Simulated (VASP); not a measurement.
**LiBr in VASP: convergence with PREC**

Crystal: LiBr.

```
Br Li
1.0
     0.00000    2.75065    2.75065
     2.75065    0.00000    2.75065
     2.75065    2.75065    0.00000
Br Li
1 1
Direct
  0.50537 0.49600 0.49496
  0.00568 0.00184 0.99770
```

The cell isn't the ideal one: atoms moved at random, drawn with an rms of 0.02 Å.

| Item | Value |
| --- | --- |
| Program | VASP 6.6.1 |
| Task | single point |
| Functional | PBEsol |
| Potentials or basis | VASP PAW PBE potentials, release 64 (Br_GW, Li_sv_GW) |
| Cutoff | 600 eV |
| k mesh | 6 × 6 × 6 |
| Occupations | gaussian, width 0.02 eV |
| Spin | no spin polarisation |

These are the settings of the first run; the series varies PREC, with any setting tied to it.

Hardware: 1 thread of AMD EPYC 9R45 96-Core Processor (Zen 5), on a shared host.

| PREC | energy less the tightest run, at zero smearing (meV/atom) | largest force (eV/Å) | SCF cycles | CPU time (s) | peak memory (GiB) |
| --- | --- | --- | --- | --- | --- |
| Low | 0.21 | 0.014 | 12 | 11 | 0.14 |
| Medium | -0.04 | 0.016 | 12 | 10 | 0.15 |
| Single | -0.05 | 0.017 | 12 | 18 | 0.14 |
| Normal | 0.00 | 0.015 | 12 | 11 | 0.16 |
| High | -0.01 | 0.015 | 12 | 18 | 0.17 |
| Accurate | 0.00 | 0.016 | 12 | 19 | 0.19 |

Against the tightest run, the energy stays within 1 meV/atom from Low on; the largest force stays within 0.005 eV/Å from Low on. The tightest run that finished is the yardstick and may itself not be fully converged.

Caveat, for the tightest run too: the PAW data sets were made with another functional, which shifts forces and pressure a little.
